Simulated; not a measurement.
The system is TiSi.

```
Ti Si
1.0
     3.79895    0.00000    0.00000
     0.00000    1.80670    2.13948
     0.00000   -1.80670    2.13948
Ti Si
1 1
Direct
  0.00000 0.04484 0.04484
  0.50000 0.55666 0.55666
```

The cell comes from a database or a generator and needn't be the stable form of this composition.

Base run:

| Item | Value |
| --- | --- |
| Program | unnamed code |
| Functional | LDA |
| Potentials or basis | built-in PAW |
| Cutoff | 420 eV (not typed: the program's choice for these potentials) |
| k mesh | 7 × 10 × 10 |
| Occupations | fermi-dirac, width 0.05 eV |
| Spin | no spin polarisation |

Its results: band gap on the k mesh none (metal or under the smearing width); pressure -8.0 GPa; largest force 0.033 eV/Å.

Q: After a change of settings the same cell gave: band gap on the k mesh none (metal or under the smearing width); pressure -2.0 GPa; largest force 0.047 eV/Å. Which change was it?
A. functional from LDA to RPBE
B. functional from LDA to r2SCAN; cutoff from 420 eV (not typed: the program's choice for these potentials) to 500 eV (not typed: the program's choice for these potentials)
C. functional from LDA to revPBE
D. functional from LDA to PBEsol

A: B.

Caveats: the PAW data sets come from PBE, with cores solved anew for the run's functional, which leaves a small shift of forces and pressure.

Runs at the PBE level aren't shown here.

Time and hardware: 12 timed runs behind this (inputs of 2 atoms) needed 4.5 to 14 s of wall time each (median 5.4 s), on 2 threads of Arm Neoverse V1. For example: PBEsol+U single point (6 runs), 4.5 to 6.6 s each; RPBE band structure, 5.5 s; revPBE band structure, 6.3 s; r2SCAN band structure, 14 s. This isn't a like-for-like benchmark. The hosts were shared, so the times are rough. The program was a development build.
